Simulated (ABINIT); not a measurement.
The system is CeSb.

```
CELL_PARAMETERS angstrom
0.00000 3.19950 3.19950
3.19950 0.00000 3.19950
3.19950 3.19950 0.00000
ATOMIC_POSITIONS crystal
Ce 0.00000 0.00000 0.00000
Sb 0.50000 0.50000 0.50000
```

Base run:

* Program: ABINIT 10.8.3 (patched build)
* Functional: PBE
* Potentials or basis: JTH PAW PBE v2.0
* Cutoff: 544 eV
* k mesh: 6 × 6 × 6
* Occupations: fermi-dirac, width 0.05 eV
* Spin: collinear spin, ferromagnetic start
* Starting moments: [1.0, 0.0] μB

Its results: band gap on the k mesh none (metal or under the smearing width); pressure -1.2 GPa; net moment 0.00 μB per cell.

Question: The run is repeated on the same cell with these changes: k mesh from 6 × 6 × 6 to 3 × 3 × 3. What comes out?

Answer: Band gap on the k mesh none (metal or under the smearing width); pressure -1.0 GPa; net moment 0.56 μB per cell; site moments Ce +0.61; Sb -0.03 μB.

Caveats: some runs use coarse meshes; the magnetic or orbital state may not be the lowest; small starting moments can end in a higher magnetic state in this program; spin-orbit coupling is left out, which moves the levels of the heavy elements; without U or exact exchange the f levels are misplaced, which can close gaps and shift moments and volumes.

Of two timed runs behind this (PBE single point; inputs of 2 atoms), the shorter took 54 s of wall time and the longer 3.7 min, on one thread of Arm Neoverse V1. Launch command: `abinit run.abi > log 2>&1`. The hosts were shared, so the times are rough.
